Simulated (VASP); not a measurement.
Runs of VASP 6.6.1 on Ag3Pt4. The cell holds a slab with vacuum, 7 atoms: a = 2.795 Å, b = 2.795 Å, c = 29.239 Å, α = 90.00°, β = 90.00°, γ = 120.00°. 

```csv
level,U,gap on the mesh (eV),largest force (eV/Å)
PBEsol+U,"Ag d U = 8 eV, Pt d U = 8 eV",none,0.93
PBEsol+U,"Ag d U = 6 eV, Pt d U = 6 eV",none,(b)
PBEsol+U,"Ag d U = 4 eV, Pt d U = 4 eV",none,(a)
PBEsol+U,"Ag d U = 5 eV, Pt d U = 5 eV",none,0.64
PBEsol+U,"Ag d U = 2 eV, Pt d U = 2 eV",none,0.42
PBEsol,-,none,0.29
PBEsol+U,"Ag d U = 3 eV, Pt d U = 3 eV",none,0.49
```

Alike in all rows: task single point; potentials or basis VASP PAW PBE potentials, release 64 (Pt, Ag); no spin polarisation; cell as given; k mesh 8 × 8 × 1; cutoff (eV) 520; smearing fermi-dirac 0.05 eV.

Q: Fill in the values left out.

A: (a) 0.56; (b) 0.73.

Caveats: the PAW data sets were made with another functional, which shifts forces and pressure a little; U without spin polarisation on a metal has little footing (some runs); the U is typed as a test and isn't derived for this compound (some runs).

A k mesh can miss the band edges, and the runs leave out spin-orbit coupling on Ag, Pt.

A gap of «none» marks a metal or a gap under the smearing width.

Wall times with 7 atoms in the input: PBEsol single point, 4 min; PBEsol+U single point (6 runs), 3.6 to 4.6 min each. They ran on one MPI rank of Intel Xeon Platinum 8375C (Ice Lake). Launch command: `mpirun -np 1 vasp_std > vasp.out`. Each time covers all that its run computed. The hosts were shared, so the times are rough.
